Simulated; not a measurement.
# NbTe2 under changes of volume

One of the cells (28.563 Å³/atom); the others are scaled copies at fixed shape and fractional positions:

```
Te Nb
1.0
     3.72046    0.00000    0.00000
    -1.86023    3.22202    0.00000
     0.00000    0.00000    7.14827
Te Nb
2 1
Direct
  0.33333 0.66667 0.25437
  0.66667 0.33333 0.74563
  0.00000 0.00000 0.00000
```

Measurements of this composition are mostly on another form, of space group No. 12.

```yaml
Program: an electronic-structure code
Functional: LDA
Potentials_or_basis: built-in PAW
Cutoff: "420 eV (not typed: the program's choice for these potentials)"
k_mesh: 8 × 8 × 4
Occupations: fermi-dirac, width 0.05 eV
Spin: no spin polarisation
```

```tsv
volume (Å³/atom)	energy over the lowest point (meV/atom)	pressure (GPa)	largest force (eV/Å)
26.849	0.00	-0.4	0.428
27.421	4.88	-2.2	0.162
27.992	15.62	-3.7	0.084
28.563	31.60	-5.1	0.313
29.134	52.25	-6.3	0.525
29.706	77.04	-7.4	0.721
30.277	?	?	?
```

Q: What does the run at 30.277 Å³/atom give?

A: Energy over the lowest point 105.52 meV/atom; pressure -8.4 GPa; largest force 0.904 eV/Å.

Worked out: A Birch-Murnaghan fit of order 3 (a polynomial in V^(-2/3)) to the other rows has its minimum at 26.71 Å³/atom, just outside them, with B0 = V·E''(V) = 89 GPa and B' = 4.5 at fixed shape and positions, which overstates the stiffness. It gives 105.47 meV/atom at 30.277 Å³/atom, against the run's 105.52, and -dE/dV = -8.5 GPa, against -8.4.

Energies are extrapolated to zero smearing.

Caveats: the PAW data sets come from PBE, with cores solved anew for the run's functional, which leaves a small shift of forces and pressure.

Timing: 7 timed runs behind this (LDA single point; inputs of 3 atoms) took 2.6 to 5.1 s of wall time each (median 4 s), on one thread of Intel Xeon at 2.3 GHz. Launch command: `dft run input.yaml --threads 1 --pin off --max-ram 3584MiB --backend cpu --events-out ev --progress --plain --runs-dir out`. The hosts were shared with other jobs. The program was a development build.
